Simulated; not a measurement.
# LiHPd, space group P4/mmm: a relaxation of cell and ions

Computed with an electronic-structure code, Python API.

The script reads `lihpd.cif`:
```cif
data_LiHPd
_cell_length_a 2.779467
_cell_length_b 2.779467
_cell_length_c 3.904315
_cell_angle_alpha 90.00000
_cell_angle_beta 90.00000
_cell_angle_gamma 90.00000
_symmetry_space_group_name_H-M 'P 1'
_symmetry_Int_Tables_number 1
loop_
_symmetry_equiv_pos_as_xyz
'x, y, z'
loop_
_atom_site_label
_atom_site_type_symbol
_atom_site_fract_x
_atom_site_fract_y
_atom_site_fract_z
Li1 Li    0.500000    0.500000    0.500000
H2 H    0.500000    0.500000    0.000000
Pd3 Pd    0.000000    0.000000    0.000000
```

Interactive session:
```pycon
>>> import dft as az
>>> from ase.data import atomic_numbers
>>> from ase.io import read
>>> import matplotlib.pyplot as plt
>>> import numpy as np
>>> import spglib
>>> def edges_and_angles(cell):
...     cell = np.asarray(cell)
...     a, b, c = np.linalg.norm(cell, axis=1)
...     cosines = cell[1] @ cell[2] / (b * c), cell[0] @ cell[2] / (a * c), cell[0] @ cell[1] / (a * b)
...     return (a, b, c, *np.degrees(np.arccos(cosines)))
...
>>> atoms = read("lihpd.cif")
>>> crystal = az.Crystal.from_ase(atoms)
>>> crystal.resolved().sites[-1]
Site(symbol='Pd', position=(0.0, 0.0, 0.0), moment=None, axis=None, held=None, saved=None)
>>> # part of the cell is held
>>> setup = (
...     crystal.calculation()
...     .functional("PBE")
...     .kpoints(8, 8, 6)
...     .occupations("Fermi-Dirac", width=0.05)
...     .relax(force_tolerance=0.005, fix_cell=["c", "angles"])
... )
>>> steps = []
>>> def collect(event):
...     if event["event"] == "relax_step":
...         steps.append(event["data"])
...
>>> done = setup.session().plan().execute(on_event=collect)
DeckWarning: basis.ecutwfc = 420 eV, auto-derived from the records' recommended cutoffs: set by Li (normal level)
>>> rep = done.report
>>> done.unlabelled_reasons
>>> for s in steps:
...     flag = "" if s["accepted"] else "  (rejected)"
...     print("step %2d  E = %.5f eV  Fmax = %.4f eV/A%s" % (s["step"], s["lagrangian_ev"], s["allowed_force_max_ev_ang"], flag))
...
step  1  E = -7194.62049 eV  Fmax = 0.0000 eV/A
step  2  E = -7194.62402 eV  Fmax = 0.0000 eV/A
step  3  E = -7194.62462 eV  Fmax = 0.0000 eV/A
step  4  E = -7194.62499 eV  Fmax = 0.0000 eV/A
>>> first, last = steps[0], steps[-1]
>>> symbols = [site.symbol for site in done.lattice.sites]
>>> print(f"energy gained {first['lagrangian_ev'] - last['lagrangian_ev']:.4f} eV in {len(steps) - 1} steps")
energy gained 0.0045 eV in 3 steps
>>> for label, vectors in (("before", first["cell_ang"]), ("after", done.lattice.cell_ang)):
...     print(label, "a b c (A) {:.4f} {:.4f} {:.4f}  angles {:.2f} {:.2f} {:.2f}".format(*edges_and_angles(vectors)), f" V = {abs(np.linalg.det(vectors)):.3f} A^3")
...
before a b c (A) 2.7795 2.7795 3.9043  angles 90.00 90.00 90.00  V = 30.163 A^3
after a b c (A) 2.8041 2.8041 3.9043  angles 90.00 90.00 90.00  V = 30.700 A^3
>>> print("final stress (GPa):", np.round(np.diag(rep["stress_gpa"]), 3) + 0.0)
final stress (GPa): [-0.041 -0.041  0.647]
>>> print("atom   start x y z (A)              end x y z (A)")
atom   start x y z (A)              end x y z (A)
>>> for symbol, a, b in zip(symbols, first["positions_ang"], last["positions_ang"]):
...     print(f"{symbol:3s}", " ".join(f"{v:8.4f}" for v in a), "  ", " ".join(f"{v:8.4f}" for v in b))
...
Li    1.3897   1.3897   1.9522      1.4021   1.4021   1.9522
H     1.3897   1.3897   0.0000      1.4021   1.4021   0.0000
Pd    0.0000   0.0000   0.0000      0.0000  -0.0000   0.0000
>>> fig, (top, bottom) = plt.subplots(2, 1, sharex=True, figsize=(4.5, 4))
>>> top.plot([s["lagrangian_ev"] - last["lagrangian_ev"] for s in steps], "o-")
[<matplotlib.lines.Line2D object at 0x...>]
>>> top.set_ylabel("E - E(final) (eV)")
Text(0, 0.5, 'E - E(final) (eV)')
>>> bottom.semilogy([max(s["allowed_force_max_ev_ang"], 1e-6) for s in steps], "s-")
[<matplotlib.lines.Line2D object at 0x...>]
>>> bottom.set(xlabel="step", ylabel="largest force (eV/A)")
[Text(0.5, 0, 'step'), Text(0, 0.5, 'largest force (eV/A)')]
>>> fig.tight_layout()
>>> fig.savefig("relax.png", dpi=100)
>>> fractions = [site.position_frac for site in done.lattice.sites]
>>> numbers = [atomic_numbers[s] for s in symbols]
>>> for tolerance in (1e-3, 1e-2, 1e-1):
...     print(f"space group at {tolerance} A:", spglib.get_spacegroup((done.lattice.cell_ang, fractions, numbers), symprec=tolerance))
...
space group at 0.001 A: P4/mmm (123)
space group at 0.01 A: P4/mmm (123)
space group at 0.1 A: P4/mmm (123)
>>> for key in ("converged", "n_iterations", "n_electrons", "n_kpoints", "n_pw", "n_symmetry_ops", "free_energy_ev", "fermi_energy_ev"):
...     print(f"{key:18s} {rep[key]}")
...
converged          True
n_iterations       6
n_electrons        22.0
n_kpoints          60
n_pw               609
n_symmetry_ops     16
free_energy_ev     -7194.624989708638
fermi_energy_ev    11.306124170122565
```

Caveats:
- Absolute energies stand on the zero of these potentials, so only differences at equal settings mean something. A total without «per atom» is that of the cell as typed.
- The run is spin-unpolarised.
- Forces vanish by symmetry, so the ions can't move, and the end may be a saddle.
- Part of the cell is held or a pressure is applied, so the end point needn't be the zero-pressure lattice.
- For a metal this k-point mesh is coarse: on a finer one energies can move by several to tens of meV an atom and pressures by half a GPa or more, differences at one mesh by less.
- Only differences from the Fermi energy are physical; the zero of the scale is a convention.
- Energies along a relaxation are free energies. Rows at an unchanged volume are solved on a plane-wave basis chosen afresh for that cell, so the energy jumps there and such rows are no steps of the walk.
- This cell is a computed structure, which may not be the phase found in nature.
- Warnings are shown shortened and without file and line.
- Finished in 11 s on 1 thread of Intel(R) Xeon(R) Platinum 8375C CPU @ 2.90GHz (Ice Lake) (shared host), peak memory 0.49 GiB.

(Lines on the test bed's own set-up are left out of the output.)
